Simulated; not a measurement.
The system is As.

```
CELL_PARAMETERS angstrom
2.70368 0.00000 0.00000
0.00000 2.70368 0.00000
0.00000 0.00000 2.70368
ATOMIC_POSITIONS crystal
As 0.50000 0.50000 0.50000
```

This isn't the form of As at room conditions, which is rhombohedral.

Base run:

```yaml
Program: an electronic-structure code
Functional: PBEsol
Potentials_or_basis: all-electron LAPW, scalar-relativistic
Cutoff: 237 eV (chosen from the basis error)
Basis_error_allowed: 0.001 eV/atom
k_mesh: 10 × 10 × 10
Occupations: fermi-dirac, width 0.05 eV
Spin: no spin polarisation
```

Its results: pressure -1.5 GPa.

Problem. The run is repeated on the same cell with these changes: functional from PBEsol to r2SCAN. What comes out?

Solution. Pressure -0.2 GPa.

Timing: of two timed runs behind this, the shorter took 4.9 s of wall time and the longer 5.5 s, on one thread of Intel Xeon Platinum 8375C (Ice Lake). The hosts were shared, so the times are rough. The program was a development build.
